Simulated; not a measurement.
# TiC: a point defect seen from the nuclei (Sn on a C site), part 2 of 3

How do the nuclei near a point defect see it? The defect is Sn on a C site in TiC (cell charge 0), first unrelaxed. The cell is a supercell built from an entry of the Crystallography Open Database (COD) (the entry's cell lengths or inner coordinates differ somewhat from later room-temperature determinations). Planned: a single point, then a relaxation, then r2SCAN.

DFT, PBE, plane-wave PAW, default files, scalar-relativistic, as far as a step names no other.

### Step 3. Ions relaxed

The COD entry's cell or inner coordinates are ideal or old and differ from later refinements, so a difference from it is no clean test against experiment.

Edit input.yaml of step 2 so:

```diff
@@ -74,5 +74,4 @@
     contact_densities: true
-  write_density: true
-  write_potential: true
-  elf: true
-  volumetric_format: npy
+relax:
+  f_tol: 0.03
+  max_steps: 40
```

The run is started by

```sh
$ dft run input.yaml --threads 1 --pin off --max-ram 3072MiB --backend cpu --events-out ev --progress --plain --runs-dir out
```

Output:

```text
Warning: output.stress: scf.convergence.dr2_threshold = 1e-7 eV (the SCF's general default) is looser than the 5.4e-9 eV advised for a printed stress (1e-10 eV for each atom of the cell: 54). What an SCF threshold leaves in a stress goes as its square root, and in the free energy as the threshold itself, and one threshold admits the most on a small cell: of the crystals measured, under no hybrid functional and no lock of the moments, on runs that ended without the residual-converged pass, on stresses that held no estimate of that error, the worst erred by over 100 MPa in a component at 1e-7 eV an atom and by under 5 at 1e-10. Every solve of this run answers to scf.convergence.dr2_threshold, and the tensor of one is reported: a single SCF on the reported geometry and on this run's grids (its basis.xc_grid and basis.ecutrho_ratio typed), with scf.convergence.dr2_threshold at 5.4e-9 eV or tighter, prints it and tightens no other solve. Else set scf.convergence.dr2_threshold to 5.4e-9 eV or tighter. The threshold is an SCF's pass mark: one that does not reach it within its budget of iterations ends unconverged, or closes short of it on a stop that the run arms, and scf.convergence.dr2_threshold's page says what that costs each kind of run
Warning: RAYON_NUM_THREADS=1 ignored (pool sized by the plan → 1); use --threads N
Sn: output.efg is read without spin–orbit coupling, which moves field gradients at and beside such atoms by some per cent and up to a factor of two; PAW files take it under magnetization.noncollinear and magnetization.spin_orbit
Engine: dft, aarch64-unknown-linux-gnu
Pseudopotentials: kind: paw
Pseudopotential: Ti, paw, valence charge 12, recommended cutoff 420 eV (normal), Ti.paw
Pseudopotential: Sn, paw, valence charge 14, recommended cutoff 420 eV (normal), Sn.paw
Pseudopotential: C, paw, valence charge 4, recommended cutoff 420 eV (normal), C.paw
Functional definition: PBE
  parameter kappa = 0.804
  parameter beta = 0.06672455060314922
  exchange = pbe_x(kappa = kappa, mu = beta*pi^2/3)
  correlation = pbe_c(beta = beta)
Crystal: 54 atoms, lattice volume = 543.667 Å³
Basis set: ecut = 420 eV, 10777 PW (Γ), exchange–correlation on 128×128×128 points (8 copies of the dense FFT grid, shifted against one another)
Bands: 275, of which v1, the nominal top of the filled ones, is band 221 counted from 1 (220 counted from 0)
Symmetry: 48 space group operations
Space group: Fm-3m (ITA 225), of the structure as read, at distance tolerance 8.2e-5 Å
k-points: 4 of 27
Non-local potential: Ti, projectors of the file, l = 0: 3, l = 1: 2, l = 2: 3, l = 3: 1
Non-local potential: Sn, projectors of the file, l = 0: 2, l = 1: 2, l = 2: 2, l = 3: 2
Non-local potential: C, projectors of the file, l = 0: 2, l = 1: 2, l = 2: 1
PAW form: soft (Blöchl's): semilocal exchange-correlation on the pseudo side does not see the compensation charge
PAW one-centre angular grid: Ti, 590 points (default); XC on 64 Gauss nodes
PAW one-centre angular grid: Sn, 590 points (default); XC on 64 Gauss nodes
PAW one-centre angular grid: C, 110 points (default); XC on 64 Gauss nodes
Initial density: superposition of atomic densities (neutral atoms: chi_scale 0, normalization atom), corrected by the library's trained network
Initial wavefunctions: pseudopotential atomic-orbital guess
Functional: x = pbe(κ = 0.804, μ = 0.2195149727645171), c = pbe(β = 0.06672455060314922)
SCF iter   1: F=—  HF=-80070.046346 eV  |F-HF|=—  |Δ(HF+E_count)|=         —  Δρ=5.83e-3  dr2=2.22e-1  ethr=1.77e-3  ⟨swp⟩=5.0  Hψ=4010  notcnv=0  defer=53
preconditioner: auto → Resta (q_TF=auto, 2.636 Å⁻¹)  ε∞=11.0  [insulator: Δε(μ)=0.123 eV  Ē_g=7.558 eV  σ=0.010 eV  W_gap=0.75  n_scr=168 (ndim 8)  ℏωp=23.9 eV  f_vac=0.000  D(μ)=16.89/eV (n_scr^D=112)  ε∞_Penn≈11.0]
SCF iter   2: F=—  HF=-80070.018822 eV  |F-HF|=—  |Δ(HF+E_count)|=   2.75e-2  Δρ=2.60e-3  dr2=4.14e-2  ethr=5.02e-5  ⟨swp⟩=2.2  Hψ=1546  notcnv=0  defer=184
SCF iter   3: F=—  HF=-80070.014661 eV  |F-HF|=—  |Δ(HF+E_count)|=   4.16e-3  Δρ=6.43e-4  dr2=2.02e-3  ethr=9.37e-6  ⟨swp⟩=2.0  Hψ=1267  notcnv=0  defer=184
SCF iter   4: F=—  HF=-80070.013425 eV  |F-HF|=—  |Δ(HF+E_count)|=   1.24e-3  Δρ=1.60e-4  dr2=1.22e-4  ethr=4.58e-7  ⟨swp⟩=2.0  Hψ=1240  notcnv=0  defer=184
iter 5 did not close the SCF: its close was put off for the readings that it lacked (scf_convergence_deferred on its scf_iter line)
SCF iter   5: F=-80070.013425 eV  HF=-80070.013426 eV  |F-HF|=1.31e-6  |Δ(HF+E_count)|=   1.07e-6  Δρ=3.84e-5  dr2=6.48e-6  ethr=2.75e-8  ⟨swp⟩=2.0  Hψ=1326  notcnv=0  defer=184
SCF iter   6: F=-80070.013427 eV  HF=-80070.013427 eV  |F-HF|=1.02e-7  |Δ(HF+E_count)|=   5.72e-7  Δρ=7.58e-6  dr2=2.73e-7  ethr=1.47e-9  ⟨swp⟩=2.0  Hψ=3324  notcnv=0
SCF 1 converged in 6 iterations: F = -80070.013427 eV  dr2 = 2.73e-7
relax step   1: F+E_penalty+E_count = -80070.01342657 eV  Δ(F+E_penalty+E_count) = +0.000e0 eV  max|allowed force component| = 1.035e1 eV/Å  Δτ_max = 0.0000 Å  (6 SCF iters, dr2 threshold 2.25e-5 eV, accepted)
[... 12 lines left out ...]
relax step   2: F+E_penalty+E_count = -80077.08588055 eV  Δ(F+E_penalty+E_count) = -7.072e0 eV  max|allowed force component| = 2.221e0 eV/Å  Δτ_max = 0.1986 Å  (6 SCF iters, dr2 threshold 1.00e-4 eV, accepted)
[... 10 lines left out ...]
relax step   3: F+E_penalty+E_count = -80077.55891205 eV  Δ(F+E_penalty+E_count) = -4.730e-1 eV  max|allowed force component| = 1.889e-1 eV/Å  Δτ_max = 0.0627 Å  (6 SCF iters, dr2 threshold 1.00e-4 eV, accepted)
[... 9 lines left out ...]
relax step   4: F+E_penalty+E_count = -80077.56449241 eV  Δ(F+E_penalty+E_count) = -5.580e-3 eV  max|allowed force component| = 3.976e-2 eV/Å  Δτ_max = 0.0082 Å  (6 SCF iters, dr2 threshold 2.23e-6 eV, accepted)
[... 9 lines left out ...]
relax step   5: F+E_penalty+E_count = -80077.56654297 eV  Δ(F+E_penalty+E_count) = -2.051e-3 eV  max|allowed force component| = 3.837e-3 eV/Å  Δτ_max = 0.0024 Å  (6 SCF iters, accepted)
NSCF: frozen V_eff on 4 k-points
the band table was solved once a step of the walk had ended and its energy, with any forces and stress, was formed, with the checks that follow a solve (4307 applications of the Hamiltonian). They found nothing against the state; the energy, forces and stress were not computed again (output.eigenvalues in the input reference)
SCF converged after 6 iterations
Free energy (F): -80077.566543 eV
Harris-Foulkes:  -80077.566543 eV  (|F-HF|=1.64e-9)
Internal energy: -80077.566523 eV  (E = F + TS)
E sigma→0 (E₀):  -80077.566533 eV
Entropy (-TS):   -0.000020 eV (-0.000 meV/atom)
Fermi energy:    15.417786 eV
--- Per-component energies (eV) ---
[... 14 lines left out ...]
--- Forces (eV/Å), atoms counted from 1 ---
  atom   1  Ti    -0.00076476    -0.00076476    -0.00076476
  atom   2  Ti    -0.00000000    -0.00000000     0.00016690
  atom   3  Ti     0.00076476     0.00076476    -0.00076476
  atom   4  Ti     0.00000000     0.00016690    -0.00000000
  atom   5  Ti    -0.00016690    -0.00000000    -0.00000000
  atom   6  Ti    -0.00122635     0.00122635    -0.00000000
[... 48 lines left out ...]
  max |Σ_I F_I| component: 1.41e-17 eV/Å
--- Stress (GPa, compression-positive) ---
       11.595625       0.000000      -0.000000
        0.000000      11.595625       0.000000
        0.000000      -0.000000      11.595625
  P = ⅓ Tr σ = 11.5956 GPa (115.956 kbar)
--- PAW observables at the nuclei: V_zz in 10²¹ V/m², potentials from the cell's mean, atoms counted from 1 ---
  atom   1  Ti V_zz =    +0.300782   η = 0.0000   by run symmetry: allowed   C_q = +1.7964 MHz
            electrostatic potential = -2533.885682 V   contact ρ = 56786.553103 e/Å³
  atom   2  Ti V_zz =    +0.789824   η = 0.0000   by run symmetry: allowed   C_q = +4.7172 MHz
            electrostatic potential = -2534.260005 V   contact ρ = 56786.817960 e/Å³
  atom   3  Ti V_zz =    +0.300782   η = 0.0000   by run symmetry: allowed   C_q = +1.7964 MHz
            electrostatic potential = -2533.885682 V   contact ρ = 56786.553103 e/Å³
  atom   4  Ti V_zz =    +0.789824   η = 0.0000   by run symmetry: allowed   C_q = +4.7172 MHz
            electrostatic potential = -2534.260005 V   contact ρ = 56786.817960 e/Å³
  atom   5  Ti V_zz =    +0.789824   η = 0.0000   by run symmetry: allowed   C_q = +4.7172 MHz
            electrostatic potential = -2534.260005 V   contact ρ = 56786.817960 e/Å³
  atom   6  Ti V_zz =    -1.105929   η = 0.9887   by run symmetry: allowed   C_q = -6.6051 MHz
            electrostatic potential = -2533.992685 V   contact ρ = 56786.412054 e/Å³
  atom   7  Ti V_zz =    +0.300782   η = 0.0000   by run symmetry: allowed   C_q = +1.7964 MHz
            electrostatic potential = -2533.885682 V   contact ρ = 56786.553103 e/Å³
  atom   8  Ti V_zz =    -1.105929   η = 0.9887   by run symmetry: allowed   C_q = -6.6051 MHz
            electrostatic potential = -2533.992685 V   contact ρ = 56786.412054 e/Å³
  atom   9  Ti V_zz =    -1.105929   η = 0.9887   by run symmetry: allowed   C_q = -6.6051 MHz
            electrostatic potential = -2533.992685 V   contact ρ = 56786.412054 e/Å³
  atom  10  Ti V_zz =    +0.789824   η = 0.0000   by run symmetry: allowed   C_q = +4.7172 MHz
            electrostatic potential = -2534.260005 V   contact ρ = 56786.817960 e/Å³
  atom  11  Ti V_zz =    +0.789824   η = 0.0000   by run symmetry: allowed   C_q = +4.7172 MHz
            electrostatic potential = -2534.260005 V   contact ρ = 56786.817960 e/Å³
  atom  12  Ti V_zz =    -1.105929   η = 0.9887   by run symmetry: allowed   C_q = -6.6051 MHz
            electrostatic potential = -2533.992685 V   contact ρ = 56786.412054 e/Å³
  atom  13  Ti V_zz =    +0.789824   η = 0.0000   by run symmetry: allowed   C_q = +4.7172 MHz
            electrostatic potential = -2534.260005 V   contact ρ = 56786.817960 e/Å³
  atom  14  Ti V_zz =    +0.300782   η = 0.0000   by run symmetry: allowed   C_q = +1.7964 MHz
            electrostatic potential = -2533.885682 V   contact ρ = 56786.553103 e/Å³
  atom  15  Ti V_zz =    +0.300782   η = 0.0000   by run symmetry: allowed   C_q = +1.7964 MHz
            electrostatic potential = -2533.885682 V   contact ρ = 56786.553103 e/Å³
  atom  16  Ti V_zz =    -1.105929   η = 0.9887   by run symmetry: allowed   C_q = -6.6051 MHz
            electrostatic potential = -2533.992685 V   contact ρ = 56786.412054 e/Å³
  atom  17  Ti V_zz =    +0.300782   η = 0.0000   by run symmetry: allowed   C_q = +1.7964 MHz
            electrostatic potential = -2533.885682 V   contact ρ = 56786.553103 e/Å³
  atom  18  Ti V_zz =    -1.105929   η = 0.9887   by run symmetry: allowed   C_q = -6.6051 MHz
            electrostatic potential = -2533.992685 V   contact ρ = 56786.412054 e/Å³
  atom  19  Ti V_zz =    +0.300782   η = 0.0000   by run symmetry: allowed   C_q = +1.7964 MHz
            electrostatic potential = -2533.885682 V   contact ρ = 56786.553103 e/Å³
  atom  20  Ti V_zz =    -1.105929   η = 0.9887   by run symmetry: allowed   C_q = -6.6051 MHz
            electrostatic potential = -2533.992685 V   contact ρ = 56786.412054 e/Å³
  atom  21  Ti V_zz =    -1.105929   η = 0.9887   by run symmetry: allowed   C_q = -6.6051 MHz
            electrostatic potential = -2533.992685 V   contact ρ = 56786.412054 e/Å³
  atom  22  Ti V_zz =    -1.105929   η = 0.9887   by run symmetry: allowed   C_q = -6.6051 MHz
            electrostatic potential = -2533.992685 V   contact ρ = 56786.412054 e/Å³
  atom  23  Ti V_zz =    +0.300782   η = 0.0000   by run symmetry: allowed   C_q = +1.7964 MHz
            electrostatic potential = -2533.885682 V   contact ρ = 56786.553103 e/Å³
  atom  24  Ti V_zz =    -1.105929   η = 0.9887   by run symmetry: allowed   C_q = -6.6051 MHz
            electrostatic potential = -2533.992685 V   contact ρ = 56786.412054 e/Å³
  atom  25  Ti V_zz =    -1.105929   η = 0.9887   by run symmetry: allowed   C_q = -6.6051 MHz
            electrostatic potential = -2533.992685 V   contact ρ = 56786.412054 e/Å³
  atom  26  Ti V_zz =    -1.105929   η = 0.9887   by run symmetry: allowed   C_q = -6.6051 MHz
            electrostatic potential = -2533.992685 V   contact ρ = 56786.412054 e/Å³
  atom  27  Ti V_zz =    +0.000000   η = 0.0000   by run symmetry: forbidden   C_q = +0.0000 MHz
            electrostatic potential = -2534.349818 V   contact ρ = 56787.641304 e/Å³
  atom  28  Sn V_zz =    -0.000000   η = 0.0000   by run symmetry: forbidden   C_q = +0.0000 MHz
            electrostatic potential = -8177.150536 V   contact ρ = 1236420.552382 e/Å³
  atom  29  C  V_zz =    -0.316997   η = 0.5959   by run symmetry: allowed
            electrostatic potential = -423.086074 V   contact ρ = 869.823149 e/Å³
  atom  30  C  V_zz =    -0.316997   η = 0.5959   by run symmetry: allowed
            electrostatic potential = -423.086074 V   contact ρ = 869.823149 e/Å³
  atom  31  C  V_zz =    -0.316997   η = 0.5959   by run symmetry: allowed
            electrostatic potential = -423.086074 V   contact ρ = 869.823149 e/Å³
  atom  32  C  V_zz =    -0.036419   η = 0.0000   by run symmetry: allowed
            electrostatic potential = -423.110021 V   contact ρ = 869.910437 e/Å³
  atom  33  C  V_zz =    -0.316997   η = 0.5959   by run symmetry: allowed
            electrostatic potential = -423.086074 V   contact ρ = 869.823149 e/Å³
  atom  34  C  V_zz =    -0.316997   η = 0.5959   by run symmetry: allowed
            electrostatic potential = -423.086074 V   contact ρ = 869.823149 e/Å³
  atom  35  C  V_zz =    -0.316997   η = 0.5959   by run symmetry: allowed
            electrostatic potential = -423.086074 V   contact ρ = 869.823149 e/Å³
  atom  36  C  V_zz =    -0.036419   η = 0.0000   by run symmetry: allowed
            electrostatic potential = -423.110021 V   contact ρ = 869.910437 e/Å³
  atom  37  C  V_zz =    -0.316997   η = 0.5959   by run symmetry: allowed
            electrostatic potential = -423.086074 V   contact ρ = 869.823149 e/Å³
  atom  38  C  V_zz =    -0.036419   η = 0.0000   by run symmetry: allowed
            electrostatic potential = -423.110021 V   contact ρ = 869.910437 e/Å³
  atom  39  C  V_zz =    -0.316997   η = 0.5959   by run symmetry: allowed
            electrostatic potential = -423.086074 V   contact ρ = 869.823149 e/Å³
  atom  40  C  V_zz =    -0.036419   η = 0.0000   by run symmetry: allowed
            electrostatic potential = -423.110021 V   contact ρ = 869.910437 e/Å³
  atom  41  C  V_zz =    -0.036419   η = 0.0000   by run symmetry: allowed
            electrostatic potential = -423.110021 V   contact ρ = 869.910437 e/Å³
  atom  42  C  V_zz =    -0.630621   η = 0.0000   by run symmetry: allowed
            electrostatic potential = -423.262725 V   contact ρ = 870.048164 e/Å³
  atom  43  C  V_zz =    -0.316997   η = 0.5959   by run symmetry: allowed
            electrostatic potential = -423.086074 V   contact ρ = 869.823149 e/Å³
  atom  44  C  V_zz =    -0.630621   η = 0.0000   by run symmetry: allowed
            electrostatic potential = -423.262725 V   contact ρ = 870.048164 e/Å³
  atom  45  C  V_zz =    -0.630621   η = 0.0000   by run symmetry: allowed
            electrostatic potential = -423.262725 V   contact ρ = 870.048164 e/Å³
  atom  46  C  V_zz =    -0.316997   η = 0.5959   by run symmetry: allowed
            electrostatic potential = -423.086074 V   contact ρ = 869.823149 e/Å³
  atom  47  C  V_zz =    -0.316997   η = 0.5959   by run symmetry: allowed
            electrostatic potential = -423.086074 V   contact ρ = 869.823149 e/Å³
  atom  48  C  V_zz =    -0.036419   η = 0.0000   by run symmetry: allowed
            electrostatic potential = -423.110021 V   contact ρ = 869.910437 e/Å³
  atom  49  C  V_zz =    -0.316997   η = 0.5959   by run symmetry: allowed
            electrostatic potential = -423.086074 V   contact ρ = 869.823149 e/Å³
  atom  50  C  V_zz =    -0.630621   η = 0.0000   by run symmetry: allowed
            electrostatic potential = -423.262725 V   contact ρ = 870.048164 e/Å³
  atom  51  C  V_zz =    -0.630621   η = 0.0000   by run symmetry: allowed
            electrostatic potential = -423.262725 V   contact ρ = 870.048164 e/Å³
  atom  52  C  V_zz =    -0.036419   η = 0.0000   by run symmetry: allowed
            electrostatic potential = -423.110021 V   contact ρ = 869.910437 e/Å³
  atom  53  C  V_zz =    -0.630621   η = 0.0000   by run symmetry: allowed
            electrostatic potential = -423.262725 V   contact ρ = 870.048164 e/Å³
  atom  54  C  V_zz =    -0.036419   η = 0.0000   by run symmetry: allowed
            electrostatic potential = -423.110021 V   contact ρ = 869.910437 e/Å³
--- Band table (eV) ---
[... 4 lines left out ...]
--- Relaxed structure (5 steps of the walk, 5 accepted, 0 SCFs on fresh bases) ---
  F+E_penalty+E_count = -80077.56654297 eV   max|allowed force component| = 3.837e-3 eV/Å
  atoms:
[... 54 lines left out ...]
--- Löwdin populations: 54 sites ---
  site symbol       q [e]
[... 54 lines left out ...]
  spilling = 0.003083 (of n_electrons = 442.000000)
```

Run time: 5.8 min. Hardware: 1 thread of Arm Neoverse V1, shared host; peak memory 1.5 GiB.

Relaxation path:

```
step  energy change (eV)  largest force component (eV/Å)
   1              0.0000                          10.353
   2             -7.0725                           2.221
   3             -7.5455                           0.189
   4             -7.5511                           0.040
   5             -7.5531                           0.004
```

Largest displacement: 0.268 Å (atom 13 and its like, Ti); mean 0.043 Å.

The run ends with gap on the mesh 0.18 eV, largest force 0.004 eV/Å, pressure 11.6 GPa.

What changed since step 2 (V_zz in 10²¹ V/m²):

| site | atoms | V_zz, PBE | V_zz, PBE relaxed | η, PBE | η, PBE relaxed |
| --- | --- | --- | --- | --- | --- |
| Sn | 28 | 0.00 | 0.00 | – | – |
| Ti2 | 2, 4, 5, … | 0.58 | 0.79 | 0.00 | 0.00 |
| C29 | 29, 30, 31, … | 0.27 | -0.32 | 0.16 | 0.60 |
| Ti1 | 1, 3, 7, … | 0.21 | 0.30 | 0.00 | 0.00 |
| C42 | 42, 44, 45, … | 0.20 | -0.63 | 0.00 | 0.00 |
| Ti6 | 6, 8, 9, … | -0.084 | -1.11 | 0.79 | 0.99 |
| C32 | 32, 36, 38, … | <0.01 | -0.036 | – | 0.00 |
| Ti27 | 27 | 0.00 | 0.00 | – | – |

The printed gradients, by site:

| site | atoms | distance from the defect (Å) | V_zz (10²¹ V/m²) | η | C_Q (MHz) |
| --- | --- | --- | --- | --- | --- |
| Sn | 28 | 0.00 | 0.00 | – | – |
| Ti2 | 2, 4, 5, 10, … | 2.43 | 0.79 | 0.00 | 4.72 (⁴⁹Ti) |
| C29 | 29, 30, 31, 33, … | 3.06 | -0.32 | 0.60 | – |
| Ti1 | 1, 3, 7, 14, … | 3.74 | 0.30 | 0.00 | 1.80 (⁴⁹Ti) |
| C42 | 42, 44, 45, 50, … | 4.38 | -0.63 | 0.00 | – |
| Ti6 | 6, 8, 9, 12, … | 4.82 | -1.11 | 0.99 | -6.61 (⁴⁹Ti) |
| C32 | 32, 36, 38, 40, … | 5.29 | -0.036 | 0.00 | – |
| Ti27 | 27 | 6.48 | 0.00 | – | 0 (⁴⁹Ti) |

Direction of the V_zz axis (Cartesian unit vector):

```
site  atom      x      y     z
 Ti1     1   0.58   0.58  0.58
 Ti2     2   0.00   0.00  1.00
 C29    29   0.71  -0.71  0.00
 C32    32  -0.58   0.58  0.58
 C42    42   0.00   0.00  1.00
```

The sizes of the gradients above 0.15 moved by 46 % in the median, over a factor of two at the site that moves most (small gradients counted from 0.15; Ti6, -0.084 to -1.11), with a change of sign at C29, C42.

(Continued in part 3 of 3.)
